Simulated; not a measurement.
**MoN2 (P4/mbm), a vibration from a frozen displacement**

Computed with DFT PBEsol, scalar-relativistic, plane waves, PAW. Cutoff 420 eV, Γ-centred 12×12×18 k-points, Gaussian smearing of 0.15 eV. No spin polarisation. Energies are free energies at this smearing, counted from the undisturbed cell; pressure is positive in compression.

The undisturbed cell (relaxed at this level; with this scan's settings it stands at 0.1 GPa; it needn't be the usual structure):

```
CELL_PARAMETERS angstrom
4.28665 0.00000 0.00000
0.00000 4.28665 0.00000
0.00000 0.00000 2.72843
ATOMIC_POSITIONS crystal
Mo 0.50000 0.50000 0.00000
Mo 0.00000 0.00000 0.00000
N 0.88730 0.38730 0.50000
N 0.11270 0.61270 0.50000
N 0.38730 0.11270 0.50000
N 0.61270 0.88730 0.50000
```

Atom 3 (N) is moved by x along the Cartesian unit vector (0.000, 1.000, 0.000); the cell and all other atoms stay fixed. The cell's volume is 50.14 Å³; the moved atoms weigh 14.007 u together and the others 233.921 u.

```
  x (Å)  ΔE (meV/cell) total force on the moved atoms along the move (eV/Å) pressure (GPa)
-0.1000         135.26                                                2.6607         -0.5365
-0.0333          15.21                                                0.9170         -0.3719
 0.0000           0.00                                               -0.0108          0.1028
 0.0667          66.05                                               -1.9957          1.8456
```

Q: What frequency belongs to this motion?

A: The force constant is k = −dF/dx = 28.493 eV/Å², from the parabola through x = -0.0333, 0 and 0.0667. In every cell the moved atoms swing against the rest, so the mass is μ = m₁m₂/(m₁ + m₂) = 13.216 u, and ν̃ = 521.5 cm⁻¹ × √(|k|/μ) = 766 cm⁻¹. The pattern needn't be a normal mode: ν̃² is then a weighted mean of the squared nonzero frequencies at the zone centre of this cell, so it lies between the lowest and the highest of them.

Q: How far does the harmonic law reach?

A: At x = -0.100 Å, kx²/2 = 142.47 meV against the computed 135.26 meV (-5.1 %): the well is still close to harmonic there.

In a metal these slopes depend on the k mesh and the smearing.

Cost: 4 runs of about 7.1 core-minutes in all, on Arm Neoverse V1 (shared hosts).

The coordinates show nitrogen in pairs, with a separation typical of a strong N–N bond, so the compound is better seen as a pernitride-like phase than as a nitride of isolated N³⁻ ions. The displacement runs obliquely to the pair axis: positive x shortens the N–N bond, negative x stretches it. This explains the asymmetry of the well. The restoring force grows faster than linearly on compression, where closed-shell repulsion and the filled N–N antibonding levels resist, and more slowly on stretching. The pressure follows the same pattern, rising to 1.8456 GPa on the compressed side and turning negative on the stretched side.

Because the motion also bends the pair against its Mo neighbours, 766 cm⁻¹ mixes stiff N–N stretching with softer Mo–N and librational character. The pure N–N stretch therefore probably lies higher. The positive curvature shows that the cell resists this one displacement, but it doesn't establish dynamical stability, since an average dominated by stiff bonds can hide a soft or even imaginary mode.
